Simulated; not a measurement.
Crystal: PbO (Litharge).

```xyz
4
Lattice="3.9900 0.0000 0.0000 0.0000 3.9900 0.0000 0.0000 0.0000 5.0100" Properties=species:S:1:pos:R:3 pbc="T T T"
Pb    1.9950    0.0000    3.8076
Pb    0.0000    1.9950    1.2024
O     1.9950    1.9950    0.0000
O     0.0000    0.0000    0.0000
```

Base run:

```yaml
Program: an electronic-structure code
Functional: PBEsol
Potentials_or_basis: all-electron LAPW, scalar-relativistic
Cutoff: 294 eV (chosen from the basis error)
Basis_error_allowed: 0.002 eV/atom
k_mesh: 7 × 7 × 6
Occupations: fermi-dirac, width 0.05 eV
Spin: no spin polarisation
```

Its results: band gap on the k mesh 1.36 eV, indirect (least direct gap 2.30 eV); pressure -0.9 GPa; largest force 0.326 eV/Å.

After a change of settings the same cell gave: band gap on the k mesh 1.38 eV, indirect (least direct gap 2.29 eV); pressure -3.6 GPa; largest force 0.599 eV/Å. Which change was it?
A. functional from PBEsol to LDA
B. functional from PBEsol to r2SCAN
C. k mesh from 7 × 7 × 6 to 4 × 4 × 4; occupations from fermi-dirac, width 0.05 eV to fermi-dirac, width 0.03 eV

A.

LDA binds more tightly than PBEsol, so the same cell stands under less pressure.

Caveats: spin-orbit coupling is left out, which as a rule narrows the gap of such compounds by several tenths of an eV; the mesh misses the band edges, which the band path finds closer together.

The runs don't all hold the same shells in valence.

Runs at the PBE level aren't shown here.

Run times: 5 timed runs behind this (inputs of 4 atoms) took 13 s to 2.4 min of wall time each (median 34 s), on 2 threads of Arm Neoverse V2. For example: PBEsol single point, 13 s; LDA band structure, 33 s; PBEsol band structure, 34 s; r2SCAN band structure, 35 s. Each time covers all that its run computed. The hosts were shared, so the times are rough. The program was a development build.
